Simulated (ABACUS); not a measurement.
The system is GdS.

```
Gd S
1.0
     0.00000    2.79560    2.79560
     2.79560    0.00000    2.79560
     2.79560    2.79560    0.00000
Gd S
1 1
Cartesian
  0.0000 0.0000 0.0000
  2.7956 2.7956 2.7956
```

The cell comes from a database or a generator and needn't be the stable form of this composition.

| Property | Result |
| --- | --- |
| Program | ABACUS 3.10.1 |
| Task | single point |
| Functional | PBE |
| Potentials or basis | PseudoDojo NC SR 0.4.1 PBE standard, lanthanides 3+ (f in core) |
| Cutoff | 776 eV |
| Density cutoff | 3102 eV |
| Basis | plane waves |
| k mesh | 8 × 8 × 8 |
| Occupations | fermi-dirac, width 0.05 eV |
| Spin | collinear spin, ferromagnetic start |
| Starting moments | [1.0, 1.0] μB |

On this cell: largest force zero by symmetry; net moment 0.00 μB per cell; band gap on the k mesh none (metal or under the smearing width).

The same run follows on a disturbed copy (atoms moved at random, drawn with an rms of 0.05 Å):

```
Gd S
1.0
     0.00000    2.79560    2.79560
     2.79560    0.00000    2.79560
     2.79560    2.79560    0.00000
Gd S
1 1
Direct
  0.99187 0.98908 0.01195
  0.49044 0.49300 0.50811
```

What does the disturbed cell give?

The energy (extrapolated to zero smearing) moves by +0.4 meV/atom; largest force 0.109 eV/Å; net moment 0.00 μB per cell; band gap on the k mesh none (metal or under the smearing width).

Forces in eV/Å, atoms in the order of the input:
```
Gd   0.001 -0.098  0.047
S   -0.001  0.098 -0.047
```

Caveats: all typed moments are zero, and the program then starts from 1 μB on every atom; spin-orbit coupling is left out, which moves the levels of the heavy elements; the 4f electrons are frozen in the core as for a trivalent ion, so they carry no moment and show no levels.

Of two timed runs behind this (PBE single point; inputs of 2 atoms), the shorter took 12 s of wall time and the longer 88 s, on 4 MPI ranks of Intel Xeon Platinum 8488C (Sapphire Rapids). Launch command: `OMP_NUM_THREADS=1 mpirun -np 4 abacus > log`. The hosts were shared with other jobs.
